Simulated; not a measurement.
**TiAg: the effect of functional**

The system is TiAg.

```
Ag Ti
1.0
     2.90381    0.00000    0.00000
     0.00000    2.90381    0.00000
     0.00000    0.00000    8.13270
Ag Ti
2 2
Cartesian
  1.4519 0.0000 5.0972
  0.0000 1.4519 3.0355
  1.4519 0.0000 0.9476
  0.0000 1.4519 7.1851
```

The cell comes from a database or a generator and needn't be the stable form of this composition.

Alike in all runs:

```yaml
Program: an electronic-structure code
Task: band structure
Potentials_or_basis: all-electron LAPW, scalar-relativistic
Cutoff: 220 eV (chosen from the basis error)
Basis_error_allowed: 0.002 eV/atom
k_mesh: 9 × 9 × 4
Occupations: fermi-dirac, width 0.05 eV
Spin: no spin polarisation
```

```tsv
functional	pressure (GPa)	largest force (eV/Å)
PBEsol	?	?
LDA	-8.0	0.15
r2SCAN	-0.3	0.16
```

**Question.** What does the run with functional PBEsol give?

**Answer.** Pressure -3.7 GPa; largest force 0.13 eV/Å.

Wall time of the runs with 4 atoms in the input: LDA band structure, 22 s; PBEsol band structure, 22 s; r2SCAN band structure, 27 s. They ran on 2 threads of Arm Neoverse V2. The times give a sense of scale, and aren't a controlled comparison. The hosts were shared, and the program was a development build.
